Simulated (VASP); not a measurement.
# GaP (P6_3mc) in VASP: further runs

The runs below take GaP through single point, relaxation of cell and atoms, with PBEsol.

Program: VASP 6.6.1. These are calculated values, not measurements. Logs are shortened: lines on timing, memory, paths and dates and some standing lists are left out, and cuts for length are marked.

### Step 1. The crystal as given

Symmetry: P6_3mc, No. 186, hexagonal system. The conventional cell has a = 3.833 Å, b = 3.833 Å, c = 6.318 Å, α = 90.00°, β = 90.00°, γ = 120.00°. Ga (site symmetry 3m) has 4 P at 2.35 to 2.36 Å as nearest neighbours. P (site symmetry 3m) is surrounded by 4 Ga at 2.35 to 2.36 Å.

Measurements of this composition are mostly on another form, of space group No. 216.

### Step 2. Single point, PBEsol

INCAR reads:

```
SYSTEM = GaP
ALGO = Normal ; EDIFF = 1E-6
ENCUT = 520 ; GGA = PS
ISIF = 2 ; ISMEAR = 0
LASPH = .TRUE. ; LCHARG = .FALSE.
LREAL = .FALSE. ; LWAVE = .FALSE.
NBANDS = 26 ; NELM = 100
PREC = Accurate ; SIGMA = 0.02
```

KPOINTS reads:

```
k-points
0
G
  9 9 4
  0 0 0
```

POSCAR reads:

```
GaP
1.0
    3.8328272890      0.0000000000      0.0000000000
   -1.9164136445      3.3193258006      0.0000000000
    0.0000000000      0.0000000000      6.3183073226
Ga P
2 2
Direct
    0.6666666667      0.3333333333      0.5000601197
    0.3333333333      0.6666666667      0.0000601197
    0.6666666667      0.3333333333      0.8739398803
    0.3333333333      0.6666666667      0.3739398803
```

Potentials or basis: VASP PAW PBE potentials, release 64 (Ga_d, P).

Started as:

```
$ cat potpaw_PBE.64/Ga_d/POTCAR potpaw_PBE.64/P/POTCAR > POTCAR
$ mpirun -np 1 vasp_std > vasp.out
```

OUTCAR:

```text
SYSTEM = GaP
   EDIFF = 1E-6
   ENCUT = 520
   GGA = PS
   ISIF = 2
   ISMEAR = 0
   LASPH = .TRUE.
   LREAL = .FALSE.
   NELM = 100
   PREC = Accurate

 ion  position               nearest neighbor table
   1  0.667  0.333  0.500-   4 2.35   4 2.35   4 2.35   3 2.36
   2  0.333  0.667  0.000-   3 2.35   3 2.35   3 2.35   4 2.36
   3  0.667  0.333  0.874-   2 2.35   2 2.35   2 2.35   1 2.36
   4  0.333  0.667  0.374-   1 2.35   1 2.35   1 2.35   2 2.36

  LATTYP: Found a hexagonal cell.
 ALAT       =     3.8328272890
 C/A-ratio  =     1.6484717015

  Lattice vectors:

 A1 = (   3.8328272890,   0.0000000000,   0.0000000000)
 A2 = (  -1.9164136445,   3.3193258006,   0.0000000000)
 A3 = (   0.0000000000,   0.0000000000,   6.3183073226)

Analysis of symmetry for initial positions (statically):
=====================================================================
 Subroutine PRICEL returns:
 Original cell was already a primitive cell.

 Routine SETGRP: Setting up the symmetry group for a
 hexagonal supercell.

 Subroutine GETGRP returns: Found 12 space group operations
 (whereof  6 operations were pure point group operations)
 out of a pool of 24 trial point group operations.

The static configuration has the point symmetry C_3v.
 The point group associated with its full space group is C_6v.

Analysis of symmetry for dynamics (positions and initial velocities):
=====================================================================
 Subroutine PRICEL returns:
 Original cell was already a primitive cell.

 Routine SETGRP: Setting up the symmetry group for a
 hexagonal supercell.

 Subroutine GETGRP returns: Found 12 space group operations
 (whereof  6 operations were pure point group operations)
 out of a pool of 24 trial point group operations.

The dynamic configuration has the point symmetry C_3v.
 The point group associated with its full space group is C_6v.

 Subroutine INISYM returns: Found 12 space group operations
 (whereof  6 operations are pure point group operations),
 and found     1 'primitive' translations

----------------------------------------------------------------------------------------

                                     Primitive cell

  volume of cell :      80.3840

  direct lattice vectors                    reciprocal lattice vectors
     3.832827289  0.000000000  0.000000000     0.260904008  0.150632999  0.000000000
    -1.916413644  3.319325801  0.000000000     0.000000000  0.301265998  0.000000000
     0.000000000  0.000000000  6.318307323     0.000000000  0.000000000  0.158270237

  length of vectors
     3.832827289  3.832827289  6.318307323     0.301265998  0.301265998  0.158270237

  position of ions in fractional coordinates (direct lattice)
     0.666666667  0.333333333  0.500060120
     0.333333333  0.666666667  0.000060120
     0.666666667  0.333333333  0.873939880
     0.333333333  0.666666667  0.373939880

  ion indices of the primitive-cell ions
   primitive index   ion index
                 1           1
                 2           2
                 3           3
                 4           4

----------------------------------------------------------------------------------------

 KPOINTS: k-points

Automatic generation of k-mesh.
 Grid dimensions read from file:
 generate k-points for:    9    9    4

 Generating k-lattice:

  Cartesian coordinates                     Fractional coordinates (reciprocal lattice)
     0.028989334  0.016737000  0.000000000     0.111111111  0.000000000  0.000000000
     0.000000000  0.033474000  0.000000000     0.000000000  0.111111111  0.000000000
     0.000000000  0.000000000  0.039567559     0.000000000  0.000000000  0.250000000

  Length of vectors
     0.033474000  0.033474000  0.039567559

  Shift w.r.t. Gamma in fractional coordinates (k-lattice)
     0.000000000  0.000000000  0.000000000

 Subroutine IBZKPT returns following result:
 ===========================================

 Found     36 irreducible k-points:

 Following reciprocal coordinates:
            Coordinates               Weight
  0.000000  0.000000  0.000000      1.000000
  0.111111 -0.000000  0.000000      6.000000
  0.222222 -0.000000  0.000000      6.000000
  0.333333 -0.000000  0.000000      6.000000
  0.444444 -0.000000  0.000000      6.000000
  0.111111  0.111111  0.000000      6.000000
[... 16 lines left out ...]
  0.333333  0.222222  0.250000     24.000000
  0.333333  0.333333  0.250000      4.000000
 [... further k-points ...]
   k-points           NKPTS =     36   k-points in BZ     NKDIM =     36   number of bands    NBANDS=     26
   number of dos      NEDOS =    301   number of ions     NIONS =      4
   total plane-waves  NPLWV =  43200
   dimension x,y,z NGX =    30 NGY =   30 NGZ =   48
   dimension x,y,z NGXF=    60 NGYF=   60 NGZF=   96
   ions per type =               2   2
   NGX,Y,Z   is equivalent  to a cutoff of  13.01, 13.01, 12.63 a.u.
   NGXF,Y,Z  is equivalent  to a cutoff of  26.02, 26.02, 25.26 a.u.
 SYSTEM =  GaP
   PREC   = accura    normal or accurate (medium, high low for compatibility)
   ISTART =      0    job   : 0-new  1-cont  2-samecut
   ICHARG =      2    charge: 1-file 2-atom 10-const
   ISPIN  =      1    spin polarized calculation?
   LNONCOLLINEAR =      F non collinear calculations
   LSORBIT =      F    spin-orbit coupling
   LASPH  =      T    aspherical Exc in radial PAW
   ENCUT  =  520.0 eV  38.22 Ry    6.18 a.u.   7.13  7.13 11.75*2*pi/ulx,y,z
   NELM   =    100;   NELMIN=  2; NELMDL= -5     # of ELM steps
   EDIFF  = 0.1E-05   stopping-criterion for ELM
   LREAL  =      F    real-space projection
   EDIFFG = 0.1E-04   stopping-criterion for IOM
   NSW    =      0    number of steps for IOM
   IBRION =     -1    ionic relax: 0-MD 1-quasi-New 2-CG
   NFREE  =      0    steps in history (QN), initial steepest desc. (CG)
   ISIF   =      2    stress and relaxation
   ISYM   =      2    0-nonsym 1-usesym 2-fastsym
   POTIM  = 0.5000    time-step for ionic-motion
   TEBEG  =    0.0;   TEEND  =   0.0 temperature during run
   PSTRESS=    0.0 pullay stress
   NELECT =      36.0000    total number of electrons
   NUPDOWN=      -1.0000    fix difference up-down
   EMIN   =  10.00;   EMAX   =-10.00  energy-range for DOS
   EFERMI =   0.00;   METHOD = LEGACY
   ISMEAR =     0;   SIGMA  =   0.02  broadening in eV -4-tet -1-fermi 0-gaus
   EFERMI_NEDOS =   21; number of points for ismear=-14 and -15
   IALGO  =     38    algorithm
   IMIX   =      4    mixing-type and parameters
     AMIX     =   0.40;   BMIX     =  1.00
     AMIX_MAG =   1.60;   BMIX_MAG =  1.00
  volume/ion in A,a.u.               =      20.10       135.61
  Fermi-wavevector in a.u.,A,eV,Ry     =   1.252523  2.366925 21.345008  1.568814
  Thomas-Fermi vector in A             =   2.386419
   LORBIT       =      0    0 simple, 1 ext, 2 COOP (PROOUT), +10 PAW based schemes
   GGA     = PS    functional components
   LHFCALC =     F    Hartree Fock is set to
   AEXX    =    0.0000 exact exchange contribution
   IVDW    =     0    specifies the selected vdW correction
   LEPSILON=     F    determine dielectric tensor
   LRPA    =     F    only Hartree local field effects (RPA)
 non-spin polarized calculation
 Gauss-broadening in eV      SIGMA  =   0.02
  energy-cutoff  :      520.00
  volume of cell :       80.38
 maximum number of plane-waves:      2208
 NGX is ok and might be reduce to    30
   NGX = 15   NGY = 15   NGZ = 23

 number of electron      35.9999983 magnetization

 Free energy of the ion-electron system (eV)
  ---------------------------------------------------
  ext. energy  EPLUGINS =         0.00000000
  ---------------------------------------------------
  free energy    TOTEN  =       -19.81333289 eV

  energy without entropy =      -19.81333289  energy(sigma->0) =      -19.81333289

 E-fermi :   4.8670     XC(G=0): -10.0482

 val. band max:        4.7433871369   @ k =   0.0000   0.0000   0.0000
 cond. band min:       6.0367750430   @ k =   0.0000   0.0000   0.0000
 fundamental gap:      1.2933879061
 Fermi energy:         4.8669550081

 k-point     1 :       0.0000    0.0000    0.0000
  band No.  band energies     occupation
      1     -10.0009      2.00000
      2      -9.9154      2.00000
      3      -9.9106      2.00000
      4      -9.9106      2.00000
      5      -9.8958      2.00000
      6      -9.8958      2.00000
[... 18 lines left out ...]
     25      10.2194      0.00000
     26      12.6082      0.00000

 k-point     2 :       0.1111   -0.0000    0.0000
  band No.  band energies     occupation
      1     -10.0044      2.00000
      2      -9.9235      2.00000
      3      -9.9111      2.00000
      4      -9.9066      2.00000
      5      -9.8912      2.00000
      6      -9.8907      2.00000
[... 18 lines left out ...]
     25      10.7171      0.00000
     26      11.6650      0.00000

 k-point     3 :       0.2222   -0.0000    0.0000
  band No.  band energies     occupation
      1     -10.0141      2.00000
      2      -9.9523      2.00000
      3      -9.9026      2.00000
      4      -9.8978      2.00000
      5      -9.8785      2.00000
      6      -9.8783      2.00000
[... 18 lines left out ...]
     25      11.4698      0.00000
     26      11.9587      0.00000

 k-point     4 :       0.3333   -0.0000    0.0000
  band No.  band energies     occupation
      1     -10.0254      2.00000
      2      -9.9823      2.00000
      3      -9.8940      2.00000
      4      -9.8906      2.00000
      5      -9.8652      2.00000
      6      -9.8638      2.00000
[... 18 lines left out ...]
     25      12.1711      0.00000
     26      13.3136      0.00000

 k-point     5 :       0.4444   -0.0000    0.0000
  band No.  band energies     occupation
      1     -10.0324      2.00000
      2     -10.0011      2.00000
      3      -9.8890      2.00000
      4      -9.8875      2.00000
      5      -9.8573      2.00000
      6      -9.8540      2.00000
[... 18 lines left out ...]
     25      12.6938      0.00000
     26      14.1531      0.00000

 k-point     6 :       0.1111    0.1111    0.0000
  band No.  band energies     occupation
      1     -10.0107      2.00000
      2      -9.9436      2.00000
      3      -9.9046      2.00000
      4      -9.9007      2.00000
      5      -9.8831      2.00000
      6      -9.8820      2.00000
[... 427 lines left out ...]
 k-point    21 :       0.4444    0.1111    0.2500
  band No.  band energies     occupation
      1     -10.0251      2.00000
      2     -10.0069      2.00000
      3      -9.8852      2.00000
      4      -9.8826      2.00000
      5      -9.8648      2.00000
      6      -9.8603      2.00000
[... 18 lines left out ...]
     25      13.1221      0.00000
     26      14.0663      0.00000

 k-point    22 :       0.2222    0.2222    0.2500
  band No.  band energies     occupation
      1     -10.0178      2.00000
      2      -9.9949      2.00000
      3      -9.8891      2.00000
      4      -9.8840      2.00000
      5      -9.8681      2.00000
      6      -9.8668      2.00000
[... 18 lines left out ...]
     25      11.2490      0.00000
     26      12.6691      0.00000

 k-point    23 :       0.3333    0.2222    0.2500
  band No.  band energies     occupation
      1     -10.0193      2.00000
      2     -10.0066      2.00000
      3      -9.8886      2.00000
      4      -9.8765      2.00000
      5      -9.8662      2.00000
      6      -9.8630      2.00000
[... 18 lines left out ...]
     25      12.4733      0.00000
     26      12.8192      0.00000

 k-point    24 :       0.3333    0.3333    0.2500
  band No.  band energies     occupation
      1     -10.0133      2.00000
      2     -10.0133      2.00000
      3      -9.8899      2.00000
      4      -9.8680      2.00000
      5      -9.8680      2.00000
      6      -9.8650      2.00000
[... 18 lines left out ...]
     25      12.8867      0.00000
     26      13.1129      0.00000

 [... further k-points ...]

------------------------ aborting loop because EDIFF is reached ----------------------------------------

  FORCE on cell =-STRESS in cart. coord.  units (eV):
  Direction    XX          YY          ZZ          XY          YZ          ZX
  --------------------------------------------------------------------------------------
  -------------------------------------------------------------------------------------
  Total       -0.0446454     -0.0446454     -0.0505355      0.0000000      0.0000000      0.0000000
  in kB       -0.8898519     -0.8898519     -1.0072491      0.0000000      0.0000000      0.0000000
  external PRESSURE =      -0.9289843 kB  Pullay stress =       0.0000000 kB

 VOLUME and BASIS-vectors are now :
 -----------------------------------------------------------------------------
  energy-cutoff  :      520.00
  volume of cell :       80.38
      direct lattice vectors                 reciprocal lattice vectors
     3.832827289  0.000000000  0.000000000     0.260904008  0.150632999  0.000000000
    -1.916413644  3.319325801  0.000000000     0.000000000  0.301265998  0.000000000
     0.000000000  0.000000000  6.318307323     0.000000000  0.000000000  0.158270237

 POSITION                                       TOTAL-FORCE (eV/Angst)
 -----------------------------------------------------------------------------------
      1.91641      1.10644      3.15953        -0.000000      0.000000     -0.001287
     -0.00000      2.21288      0.00038         0.000000     -0.000000     -0.001287
      1.91641      1.10644      5.52182         0.000000      0.000000      0.001287
     -0.00000      2.21288      2.36267         0.000000      0.000000      0.001287
 -----------------------------------------------------------------------------------
    total drift:                               -0.000000     -0.000000     -0.000744

  FREE ENERGIE OF THE ION-ELECTRON SYSTEM (eV)
  ---------------------------------------------------
  free  energy   TOTEN  =       -19.8133328946 eV

  energy  without entropy=      -19.8133328946  energy(sigma->0) =      -19.81333289
```

Run time: 33 s. Hardware: 1 thread of AMD EPYC 9R45 (Zen 5), shared host; peak memory 0.19 GiB.

Results:

```
Free energy            : -19.8133 eV
Pressure               : -0.1 GPa
Band gap on the k mesh : 1.29 eV, direct
```

Levels at points of the mesh, in eV from the valence-band top:
```
           k point  band 14  band 15  band 16  band 17  band 18  band 19  band 20  band 21  band 22  band 23
(0.00, 0.00, 0.00)    -1.27    -1.27    -0.19     0.00     0.00     1.29     1.82     3.58     3.58     3.96
(0.00, 0.00, 0.50)    -4.08    -0.72    -0.72    -0.72    -0.72     2.08     2.08     4.35     4.35     4.35
```

Caveat: the PAW data sets were made with another functional, which shifts forces and pressure a little; an odd mesh through Γ misses points on the zone boundary, where band edges often lie. As with any semilocal functional, this PBEsol gap is likely too small.

[end of part 1 of 2]
